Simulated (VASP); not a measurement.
# RbFeF3 in VASP: convergence with ENCUT

Input of the first run (ENCUT 200 eV); the others differ in this setting and in those tied to it:

Contents of INCAR:

```
  ALGO = Normal
  EDIFF = 1E-6
  ENCUT = 200
  GGA = PE
  ISIF = 2
  ISMEAR = 0
  ISPIN = 2
  LASPH = T
  LCHARG = F
  LMAXMIX = 4
  LORBIT = 11
  LREAL = F
  LWAVE = F
  MAGMOM = 0 3 0 0 0
  NELM = 150
  PREC = Accurate
  SIGMA = 0.02
```

Contents of KPOINTS:

```
k-points
0
Gamma
  5 5 5
```

POSCAR

```
RbFeF3
1.0
    4.2206950000      0.0000000000      0.0000000000
    0.0000000000      4.2206950000      0.0000000000
    0.0000000000      0.0000000000      4.2206950000
Rb Fe F
1 1 3
Direct
    0.0009050000      0.0007730000     -0.0059930000
    0.5041820000      0.5025100000      0.5012020000
    0.5002080000      0.4961730000      0.0044960000
    0.4981320000      0.0036610000      0.5001260000
    0.0021790000      0.5003090000      0.5035770000
```

Potentials or basis: VASP PAW PBE potentials, release 64 (Rb_sv, Fe, F).

Launch:

```console
$ cat potpaw_PBE.64/Rb_sv/POTCAR potpaw_PBE.64/Fe/POTCAR potpaw_PBE.64/F/POTCAR > POTCAR
$ mpirun -np 1 vasp_std > vasp.out
```

The cell isn't the ideal one: atoms moved at random, drawn with an rms of 0.02 Å.

The cell comes from a database or a generator and needn't be the stable form of this composition.

Hardware: 1 thread of Intel(R) Xeon(R) Platinum 8375C CPU @ 2.90GHz (Ice Lake) (shared host).

```
 ENCUT  energy less the tightest run, at zero smearing (meV/atom)  largest force (eV/Å)  largest site moment (μB)  SCF cycles  CPU time (s)  peak memory (GiB)
200 eV                                                     379.90                 0.236                      3.76          84           400               0.17
250 eV                                                    -139.92                 0.092                      3.70          30           150               0.19
300 eV                                                     -89.16                 0.120                      3.68          52           290               0.21
350 eV                                                     -26.86                 0.123                      3.67          22           340               0.24
400 eV                                                      -7.12                 0.114                      3.67          24           300               0.26
450 eV                                                       0.53                 0.117                      3.67          21           360               0.29
500 eV                                                       2.84                 0.115                      3.67          21           360               0.33
600 eV                                                       1.77                 0.117                      3.67          21           560                0.4
800 eV                                                       0.00                 0.116                      3.67          21           940               0.54
```

Against the tightest run, the largest force stays within 0.005 eV/Å from 400 eV on; the largest site moment stays within 0.02 μB from 300 eV on. Not settled before the last step: the energy (to 1 meV/atom). The tightest run that finished is the yardstick and may itself not be fully converged.

Caveat, for the tightest run too: a cell with one magnetic atom can't hold antiferromagnetic order, which such compounds often take.
